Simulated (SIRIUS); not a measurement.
# TaS2 (P6_3/mmc) in SIRIUS: reference runs

How does TaS2 come out in PBE? The cell is run as given.

Program: SIRIUS 7.10.0. These are calculated values, not measurements. Logs are shortened: lines on timing, memory, paths and dates and some standing lists are left out, and cuts for length are marked. The log counts tension as positive stress, the text compression.

## Step 1: Starting point

Symmetry: P6_3/mmc, No. 194, hexagonal system. The conventional cell has a = 3.339 Å, b = 3.339 Å, c = 12.551 Å, α = 90.00°, β = 90.00°, γ = 120.00°. Ta (site symmetry -6m2) is surrounded by 6 S at 2.47 Å. S (site symmetry 3m) is surrounded by 3 Ta at 2.47 Å.

The cell is a database's computed one.

## Step 2: Single point, PBE

sirius.json reads:

```json
{
  "control": {
    "processing_unit": "cpu",
    "verbosity": 2,
    "num_bands_to_print": 35,
    "print_forces": true,
    "print_stress": true
  },
  "parameters": {
    "electronic_structure_method": "pseudopotential",
    "xc_functionals": ["XC_GGA_X_PBE", "XC_GGA_C_PBE"],
    "gk_cutoff": 7.7,
    "pw_cutoff": 15.4,
    "ngridk": [9, 9, 3],
    "shiftk": [0, 0, 0],
    "smearing": "fermi_dirac",
    "smearing_width": 0.0018374661,
    "num_bands": 35,
    "num_mag_dims": 0,
    "num_dft_iter": 100,
    "energy_tol": 1e-08,
    "density_tol": 1e-06
  },
  "iterative_solver": {
    "type": "davidson",
    "min_tolerance": 1e-10
  },
  "mixer": {
    "type": "anderson",
    "beta": 0.7,
    "max_history": 8
  },
  "settings": {
    "tol_ne": 1e-10
  },
  "unit_cell": {
    "lattice_vectors": [
      [6.308888868255, 0.0, 0.0],
      [-3.154444434127, 5.46365802954, 0.0],
      [0.0, 0.0, 23.718091466151]
    ],
    "atom_coordinate_units": "lattice",
    "atom_types": ["Ta", "S"],
    "atom_files": {
      "S": "S.json",
      "Ta": "Ta.json"
    },
    "atoms": {
      "Ta": [
        [0.0, 0.0, 0.75],
        [0.0, 0.0, 0.25]
      ],
      "S": [
        [0.3333333333, 0.6666666667, 0.37346722],
        [0.6666666667, 0.3333333333, 0.87346722],
        [0.6666666667, 0.3333333333, 0.62653278],
        [0.3333333333, 0.6666666667, 0.12653278]
      ]
    }
  }
}
```

Potentials or basis: PseudoDojo 0.4.1 PBE standard (scalar relativistic).

Started as:

```console
$ upf_to_json S.upf
$ upf_to_json Ta.upf
$ OMP_NUM_THREADS=1 sirius.scf --input=sirius.json --output=out.json --task=0
```

Standard output:

```text
[info] SIRIUS version : 7.10.0
[info] number of MPI ranks           : 1
[info] MPI grid                      : 1 1
[info] maximum number of OMP threads : 1
[fft] FFT context for density and potential
[fft] =====================================
[fft]   comm size                             : 1
[fft]   plane wave cutoff                     : 15.4
[fft]   grid size                             : 36 36 120   total : 155520
[fft]   grid limits                           : -17 18   -17 18   -59 60
[fft]   number of G-vectors within the cutoff : 25193
[fft]   local number of G-vectors             : 25193
[fft]   number of G-shells                    : 2638
[fft] FFT context for coarse grid
[fft] =====================================
[fft]   comm size                             : 1
[fft]   plane wave cutoff                     : 15.4
[fft]   grid size                             : 36 36 120   total : 155520
[fft]   grid limits                           : -17 18   -17 18   -59 60
[fft]   number of G-vectors within the cutoff : 25193
[fft]   local number of G-vectors             : 25193
[fft]   number of G-shells                    : 2638
[unit cell] lattice vectors
[unit cell]   a1 :       6.3088888683      0.0000000000      0.0000000000
[unit cell]   a2 :      -3.1544444341      5.4636580295      0.0000000000
[unit cell]   a3 :       0.0000000000      0.0000000000     23.7180914662
[unit cell] reciprocal lattice vectors
[unit cell]   b1 :       0.9959258181      0.5749980392     -0.0000000000
[unit cell]   b2 :       0.0000000000      1.1499960783      0.0000000000
[unit cell]   b3 :       0.0000000000     -0.0000000000      0.2649110834
[unit cell] unit cell volume :       817.55339415 [a.u.^3]
[unit cell] 1/sqrt(omega)    :         0.03497373
[unit cell] MT volume        :         0.00000000 ( 0.00%)
[unit cell] IT volume        :       817.55339415 (100.00%)
[unit cell] number of atom types : 2
[unit cell] type id : 0 symbol : Ta mt_radius :  14.490000 num_atoms : 2
[unit cell] type id : 1 symbol :  S mt_radius :  11.450000 num_atoms : 4
[unit cell] total number of atoms : 6
[unit cell] number of symmetry classes : 2
[unit cell] number of PAW atoms : 0
[unit cell] atom id  type id  class id             position                      vector_field
[unit cell] ------------------------------------------------------------------------------------------
[unit cell]      0        0        0      0.00000   0.00000   0.75000      0.00000   0.00000   0.00000
[unit cell]      1        0        0      0.00000   0.00000   0.25000      0.00000   0.00000   0.00000
[unit cell]      2        1        1      0.33333   0.66667   0.37347      0.00000   0.00000   0.00000
[unit cell]      3        1        1      0.66667   0.33333   0.87347      0.00000   0.00000   0.00000
[unit cell]      4        1        1      0.66667   0.33333   0.62653      0.00000   0.00000   0.00000
[unit cell]      5        1        1      0.33333   0.66667   0.12653      0.00000   0.00000   0.00000
[unit cell] atom id         position (Cartesian, a.u.)
[unit cell] ---------------------------------------------
[unit cell]      0       0.000000    0.000000   17.788569
[... 442 lines left out ...]
[ground_state]     0.000000-11873.760185    0.000000
[ground_state]     0.000000    0.000000-11999.444655
[ground_state] === stress_har ===
[ground_state] -11120.585421    0.000000    0.000000
[ground_state]     0.000000-11120.585421    0.000000
[ground_state]     0.000000    0.000000 6121.541850
[ground_state] === stress_ewald ===
[ground_state]  5254.928776   -0.000000    0.000000
[ground_state]    -0.000000 5254.928776   -0.000000
[ground_state]     0.000000   -0.00000027192.947322
[ground_state] === stress_vloc ===
[ground_state] 21834.906211   -0.000000    0.000000
[ground_state]    -0.00000021834.906211   -0.000000
[ground_state]     0.000000   -0.000000-17206.134451
[ground_state] === stress_xc ===
[ground_state] -3369.138572    0.000000    0.000000
[ground_state]     0.000000-3369.138572    0.000000
[ground_state]     0.000000    0.000000-3367.975306
[ground_state] === stress_core ===
[ground_state]  6985.228780   -0.000000    0.000000
[ground_state]    -0.000000 6985.228780   -0.000000
[ground_state]     0.000000   -0.000000 6988.323299
[ground_state] === stress_nonloc ===
[ground_state] -7719.097440    0.000000    0.000000
[ground_state]     0.000000-7719.097441    0.000000
[ground_state]     0.000000    0.000000-7755.251703
[ground_state] === stress_us_nl ===
[ground_state] -7719.097440    0.000000    0.000000
[ground_state]     0.000000-7719.097441    0.000000
[ground_state]     0.000000    0.000000-7755.251703
[ground_state] === stress_total ===
[ground_state]    -7.517851    0.000000    0.000000
[ground_state]     0.000000   -7.517851    0.000000
[ground_state]     0.000000    0.000000  -25.993645
[ground_state] ==== total Forces in Ha/bohr =====
[ground_state] atom:    0, force:      -0.0000000      0.0000000     -0.0000000
[ground_state] atom:    1, force:       0.0000000     -0.0000000     -0.0000000
[ground_state] atom:    2, force:       0.0000000     -0.0000000      0.0037031
[ground_state] atom:    3, force:      -0.0000000      0.0000000      0.0037031
[ground_state] atom:    4, force:       0.0000000      0.0000000     -0.0037031
[ground_state] atom:    5, force:       0.0000000     -0.0000000     -0.0037031
[ground_state] ==== ultrasoft contribution from Qij =====
[ground_state] atom:    0, force:       0.0000000      0.0000000      0.0000000
[ground_state] atom:    1, force:       0.0000000      0.0000000      0.0000000
[ground_state] atom:    2, force:       0.0000000      0.0000000      0.0000000
[ground_state] atom:    3, force:       0.0000000      0.0000000      0.0000000
[ground_state] atom:    4, force:       0.0000000      0.0000000      0.0000000
[ground_state] atom:    5, force:       0.0000000      0.0000000      0.0000000
[ground_state] ==== non-local contribution from Beta-projector =====
[ground_state] atom:    0, force:       0.0000000      0.0000000      0.0000000
[ground_state] atom:    1, force:       0.0000000     -0.0000000      0.0000000
[ground_state] atom:    2, force:       0.0000000     -0.0000000     -0.0939500
[ground_state] atom:    3, force:      -0.0000000      0.0000000     -0.0939500
[ground_state] atom:    4, force:       0.0000000      0.0000000      0.0939500
[ground_state] atom:    5, force:       0.0000000     -0.0000000      0.0939500
[ground_state] ==== contribution from local potential =====
[ground_state] atom:    0, force:      -0.0000000      0.0000000      0.0000000
[ground_state] atom:    1, force:       0.0000000     -0.0000000     -0.0000000
[ground_state] atom:    2, force:      -0.0000000      0.0000000     -5.9703322
[ground_state] atom:    3, force:       0.0000000     -0.0000000     -5.9703322
[ground_state] atom:    4, force:       0.0000000     -0.0000000      5.9703322
[ground_state] atom:    5, force:      -0.0000000      0.0000000      5.9703322
[ground_state] ==== contribution from core density =====
[ground_state] atom:    0, force:       0.0000000     -0.0000000     -0.0000000
[ground_state] atom:    1, force:      -0.0000000      0.0000000      0.0000000
[ground_state] atom:    2, force:      -0.0000000     -0.0000000      0.0020316
[ground_state] atom:    3, force:       0.0000000      0.0000000      0.0020316
[ground_state] atom:    4, force:       0.0000000      0.0000000     -0.0020316
[ground_state] atom:    5, force:      -0.0000000     -0.0000000     -0.0020316
[ground_state] ==== Ewald forces from ions =====
[ground_state] atom:    0, force:      -0.0000000     -0.0000000      0.0000000
[ground_state] atom:    1, force:       0.0000000      0.0000000      0.0000000
[ground_state] atom:    2, force:      -0.0000000      0.0000000      6.0659537
[ground_state] atom:    3, force:       0.0000000     -0.0000000      6.0659537
[ground_state] atom:    4, force:       0.0000000     -0.0000000     -6.0659537
[ground_state] atom:    5, force:      -0.0000000      0.0000000     -6.0659537
[~DFT_ground_state] local op. applied: 36406
[~DFT_ground_state] evp. work count: 4168.2
[~DFT_ground_state] number of iterative solver steps: 1455
```

Wall time 4.7 min (1 thread of Arm Neoverse V1, shared host); peak memory 0.83 GiB.

What came out:

* Free energy: -4750.7747 eV
* Pressure: 1.4 GPa
* Largest force: 0.190 eV/Å
* Band gap on the k mesh: none (metal or under the smearing width)

Forces on the atoms (eV/Å):
```
Ta   0.000  0.000  0.000
Ta   0.000  0.000  0.000
S    0.000  0.000  0.190
S    0.000  0.000  0.190
S    0.000  0.000 -0.190
S    0.000  0.000 -0.190
```

Stress tensor (GPa, compression positive):
```
0.75 0.00 0.00
0.00 0.75 0.00
0.00 0.00 2.60
```

Caveat: this functional lacks dispersion, which binds the layers, so the pressure and a relaxed spacing across them are unreliable.
